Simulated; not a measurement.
## How the functional moves the response of BaTe (Fm-3m) (PBEsol, r²SCAN and LDA)

```yaml
crystal:
  lattice:
    - [0.00000, 3.47137, 3.47137]
    - [3.47137, 0.00000, 3.47137]
    - [3.47137, 3.47137, 0.00000]
  atoms:
    - { symbol: Ba, position: [0.00000, 0.00000, 0.00000] }
    - { symbol: Te, position: [0.50000, 0.50000, 0.50000] }
```

This cell (41.83 Å³ an atom) was relaxed by PAW under PBEsol, and each functional gets its own cell relaxed so. Quantity: Kohn-Sham band edges (generalised Kohn-Sham for r²SCAN; the gap between refined extrema, the direct gap on the fine mesh).

Runs: (1) PBEsol, all-electron LAPW, scalar-relativistic; k mesh 6×6×6, fixed occupations, basis error target 1 meV/atom. (2) r²SCAN, all-electron LAPW, scalar-relativistic; k mesh 6×6×6, fixed occupations, basis error target 1 meV/atom. (3) LDA, all-electron LAPW, scalar-relativistic; k mesh 6×6×6, fixed occupations, basis error target 1 meV/atom.

Under PBEsol: gap = 1.46 eV, least direct gap = 1.82 eV, electron conductivity mass = 0.353 mₑ, ε∞ without local fields (PAW) = 6.92.

Question: Which way does r²SCAN move the volume, and by how much?

Answer: a = 7.062 Å, 44.03 Å³ an atom: 5.3 % larger.

Question: What does r²SCAN give for these quantities?

Answer: 

| quantity | PBEsol | r²SCAN | change |
| --- | --- | --- | --- |
| gap | 1.46 eV | 2.00 eV | +37 % |
| least direct gap | 1.82 eV | 2.36 eV | +30 % |
| electron conductivity mass | 0.353 mₑ | 0.382 mₑ | +8 % |
| ε∞ without local fields (PAW) | 6.92 | 5.61 | -19 % |

Question: Which way does LDA move the volume, and by how much?

Answer: a = 6.866 Å, 40.46 Å³ an atom: 3.3 % smaller.

Question: What does LDA give for these quantities?

Answer: 

```tsv
quantity	PBEsol	LDA	change
gap	1.46 eV	1.36 eV	-7 %
least direct gap	1.82 eV	1.71 eV	-6 %
electron conductivity mass	0.353 mₑ	0.340 mₑ	-4 %
ε∞ without local fields (PAW)	6.92	7.20	+4 %
```

Limits of these numbers: no spin-orbit coupling on heavy atoms; semilocal gaps are low, and light masses and ε∞ follow the gap.

Timing: 9 timed runs behind this (inputs of 2 atoms) took 8.2 s to 2.2 min of wall time each (median 41 s), on one thread of Arm Neoverse V1 or Arm Neoverse V2. For example: LDA band structure (2 runs), 39 to 41 s each; PBEsol band structure (2 runs), 66 to 77 s each; r2SCAN band structure (2 runs), 61 s to 2.2 min each. Launch command: `dft run input.yaml --threads 1 --pin off --max-ram 3072MiB --backend cpu --events-out ev --progress --plain --runs-dir out`. The times give a sense of scale, and aren't a controlled comparison. The hosts were shared, so the times are rough. The program was a development build.
